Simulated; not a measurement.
# CaTiO3 (Perovskite): properties at the relaxed cell

One table from this session's results is given with a row withheld; the runs are named, their logs left out.

Program: an electronic-structure code. Level of theory: DFT PBE, scalar-relativistic, plane waves, PAW. These are calculated values, not measurements.

1 further run of the same task is left out (set aside as unsound or not needed).

### Starting point

Symmetry: Pnma, No. 62, orthorhombic system. The conventional cell has a = 5.497 Å, b = 7.680 Å, c = 5.398 Å, α = 90.00°, β = 90.00°, γ = 90.00°. Ca (site symmetry m) has 8 O at 2.35 to 2.69 Å as nearest neighbours. Ti (site symmetry -1) has 6 O at 1.97 to 1.98 Å as nearest neighbours. O (site symmetry m) is surrounded by 2 Ti at 1.97 Å and 2 Ca at 2.35 to 2.45 Å. O (site symmetry 1) is surrounded by 2 Ti at 1.97 to 1.98 Å and 3 Ca at 2.38 to 2.69 Å.

Coordinates:

```
Ca Ti O
1.0
     5.49707    0.00000    0.00000
     0.00000    7.68021    0.00000
     0.00000    0.00000    5.39798
Ca Ti O
4 4 12
Direct
  0.04270 0.25000 0.00901
  0.95730 0.75000 0.99099
  0.45730 0.75000 0.50901
  0.54270 0.25000 0.49099
  0.50000 0.00000 0.00000
  0.50000 0.50000 0.00000
  0.00000 0.00000 0.50000
  0.00000 0.50000 0.50000
  0.98021 0.25000 0.57795
  0.01979 0.75000 0.42205
  0.51979 0.75000 0.07795
  0.48021 0.25000 0.92205
  0.28999 0.04093 0.29051
  0.71001 0.54093 0.70949
  0.21001 0.95907 0.79051
  0.78999 0.45907 0.20949
  0.71001 0.95907 0.70949
  0.28999 0.45907 0.29051
  0.78999 0.04093 0.20949
  0.21001 0.54093 0.79051
```

It is the result of an earlier relaxation at this level (volume 11.39 Å³/atom; gap on the mesh: 2.40 eV).

The first run:

input.yaml

```yaml
crystal:
  lattice:
    - [5.4415359308, 0.0, 0.0]
    - [0.0, 7.6026281808, 0.0]
    - [0.0, 0.0, 5.3434544659]
  atoms:
    - { symbol: Ca, position: [0.0427046838, 0.25, 0.0090093295] }
    - { symbol: Ca, position: [0.9572953162, 0.75, 0.9909906705] }
    - { symbol: Ca, position: [0.4572953162, 0.75, 0.5090093295] }
    - { symbol: Ca, position: [0.5427046838, 0.25, 0.4909906705] }
    - { symbol: Ti, position: [0.5, 0.0, 0.0] }
    - { symbol: Ti, position: [0.5, 0.5, 0.0] }
    - { symbol: Ti, position: [0.0, 0.0, 0.5] }
    - { symbol: Ti, position: [0.0, 0.5, 0.5] }
    - { symbol: O, position: [0.9802136052, 0.25, 0.5779518003] }
    - { symbol: O, position: [0.0197863948, 0.75, 0.4220481997] }
    - { symbol: O, position: [0.5197863948, 0.75, 0.0779518003] }
    - { symbol: O, position: [0.4802136052, 0.25, 0.9220481997] }
    - { symbol: O, position: [0.2899858179, 0.0409257227, 0.2905052706] }
    - { symbol: O, position: [0.7100141821, 0.5409257227, 0.7094947294] }
    - { symbol: O, position: [0.2100141821, 0.9590742773, 0.7905052706] }
    - { symbol: O, position: [0.7899858179, 0.4590742773, 0.2094947294] }
    - { symbol: O, position: [0.7100141821, 0.9590742773, 0.7094947294] }
    - { symbol: O, position: [0.2899858179, 0.4590742773, 0.2905052706] }
    - { symbol: O, position: [0.7899858179, 0.0409257227, 0.2094947294] }
    - { symbol: O, position: [0.2100141821, 0.5409257227, 0.7905052706] }
basis:
  ecutwfc: 420
kpoints:
  mp_grid: { grid: [6, 4, 6] }
hamiltonian:
  xc: pbe
scf:
  occupations: { method: gaussian, width: 0.02 }
output:
  forces: true
  stress: true
  eigenvalues: true
  write_density: true
  write_potential: true
  elf: true
  volumetric_format: npy
relax:
  adjacent_minimum: "off"
  f_tol: 0.01
  max_steps: 30
  cell: { stress_tol: 0.1, fix: [volume] }
```

On the command line:

```sh
$ dft run input.yaml --threads 8 --pin off --max-ram 22528MiB --backend cpu --events-out ev --progress --plain --runs-dir out
```

Among the steps run: Point at V/V0 = 0.97; Volume × 1.03; Volume × 0.94; The cell scaled to 1.06 of its volume; The cell scaled to 0.91 of its volume; Point at V/V0 = 1.10; Point at V/V0 = 0.88.

One of the session's tables, all rows but one given; the rest of the session is left out.

It belongs to the step «Energy against volume». 

```
volume (Å³/atom)  energy above the lowest point (meV/atom)  pressure (GPa)  gap on the mesh (eV)
          10.027                                     110.2           28.82                  2.61
          10.369                                      58.6           19.84                  2.56
          10.711                                      24.6           12.16                  2.51
          11.053                                         ?               ?                     ?
          11.395                                       0.0            0.01                  2.40
          11.737                                       5.2           -4.77                  2.35
          12.078                                      19.9           -8.86                  2.27
          12.534                                      51.7          -13.35                  2.15
```

Estimate the missing values for volume (Å³/atom) = 11.053.

Worked estimate for «energy above the lowest point (meV/atom)». A straight line through the neighbours (10.711, 24.6) and (11.395, 0.0) gives 24.6 + (0.0 − 24.6) × (11.053 − 10.711) / (11.395 − 10.711) = 12.3; a parabola fitted to 4 rows on both sides gives 5.8.

**Answer.** energy above the lowest point (meV/atom): 5.8; pressure (GPa): 5.61; gap on the mesh (eV): 2.46. In «energy above the lowest point (meV/atom)» the line misses by +6.5 and the parabola by 0.0.

Wall-clock times with 20 atoms in the input, where recorded: PBE cell relaxation, 56 s on 8 threads of Intel Xeon Platinum 8488C (Sapphire Rapids); PBE fixed-volume relaxation (7 runs), 73 s to 1.8 min each on 8 threads of Intel Xeon at 2.7 GHz. The times give a sense of scale, and aren't a controlled comparison. The hosts were shared with other jobs. The program was a development build.
